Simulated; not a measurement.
**Relativistic treatment of SrCd**

```xyz
2
Lattice="4.0356 0.0000 0.0000 0.0000 4.0356 0.0000 0.0000 0.0000 4.0356" Properties=species:S:1:pos:R:3 pbc="T T T"
Sr    2.0178    2.0178    2.0178
Cd    0.0000    0.0000    0.0000
```

Atoms are numbered in the order listed.

Conventional cell: a = 4.036 Å, b = 4.036 Å, c = 4.036 Å, α = 90.00°, β = 90.00°, γ = 90.00°. Sr (atom 1) has 8 Cd at 3.49 Å as nearest neighbours. Around Cd (atom 2) lie 8 Sr at 3.49 Å.

The cell is the one relaxed in the Materials Project (mp-30496), not relaxed further here; entries there can be hypothetical.

One fixed cell is solved with r²SCAN by LAPW (all electrons) under different relativistic treatments. Pressure is positive in compression.

The runs use a Γ-centred 9×9×9 k mesh, Fermi–Dirac smearing of 0.05 eV, basis error target 0.5 meV/atom, no spin polarisation.

```
                          setting  P (GPa)
              scalar-relativistic     0.09
                 non-relativistic        ?
scalar-relativistic, point nuclei     0.09
```

Task: Fill in "P (GPa)" for the row "non-relativistic".

Result: 1.43.

Time and hardware: 3 timed runs behind this (inputs of 2 atoms) needed 7.2 to 19 s of wall time each, on one thread (processor not recorded). The program was a development build.
